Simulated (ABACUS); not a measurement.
Something may be wrong with this ABACUS 3.10.1 calculation of SiRu.

File INPUT:

```
INPUT_PARAMETERS
suffix              SiRu
calculation         scf
basis_type          pw
pseudo_dir          ./
symmetry            1
dft_functional      pz
ecutwfc             84
pseudo_rcut         7
nspin               2
nbands              14
ks_solver           dav
smearing_method     fd
smearing_sigma      0.00367493
scf_thr             1e-08
scf_nmax            100
mixing_type         broyden
mixing_beta         0.7
cal_force           1
cal_stress          1
dft_plus_u          1
orbital_corr        2 2
hubbard_u           4 4
```

Contents of STRU:

```
ATOMIC_SPECIES
Ru 101.0700 Ru_ONCV_PBE-1.2.upf
Si 28.0850 Si_ONCV_PBE-1.2.upf

LATTICE_CONSTANT
1.8897261246

LATTICE_VECTORS
2.9161240700 0.0000000000 0.0000000000
0.0000000000 2.9161240700 0.0000000000
0.0000000000 0.0000000000 2.9161240700

ATOMIC_POSITIONS
Direct

Ru
0.0
1
0.0000000000 0.0000000000 0.0000000000 1 1 1

Si
0.0
1
0.5000000000 0.5000000000 0.5000000000 1 1 1
```

File KPT:

```
K_POINTS
0
Gamma
6 6 6 0 0 0
```

Potentials or basis: SG15 ONCV 1.2 PBE, plane waves.

The run is started by

```console
$ OMP_NUM_THREADS=4 abacus > log
```

running log:

```text
ABACUS v3.10.1

               Atomic-orbital Based Ab-initio Computation at UStc

 !!!!!!!!!!!!!!!!!!!!!!!!!!!!!!!!!!!!!!!!!!!!!!!!!!!!!!!!!
                         NOTICE
 !!!!!!!!!!!!!!!!!!!!!!!!!!!!!!!!!!!!!!!!!!!!!!!!!!!!!!!!!

 WRONG ARGUMENTS, only nspin2 with PW base is not supported now
 CHECK IN FILE : OUT.SiRu/warning.log

 !!!!!!!!!!!!!!!!!!!!!!!!!!!!!!!!!!!!!!!!!!!!!!!!!!!!!!!!!
                         NOTICE
 !!!!!!!!!!!!!!!!!!!!!!!!!!!!!!!!!!!!!!!!!!!!!!!!!!!!!!!!!
```

Q: How did it end, and where is the flaw?

A: The program refused the input. The input holds a flaw that was put in on purpose: DFT+U with nspin 2 in plane waves (nspin = 2; dft_plus_u = 1; orbital_corr = 2 2; hubbard_u = 4 4).
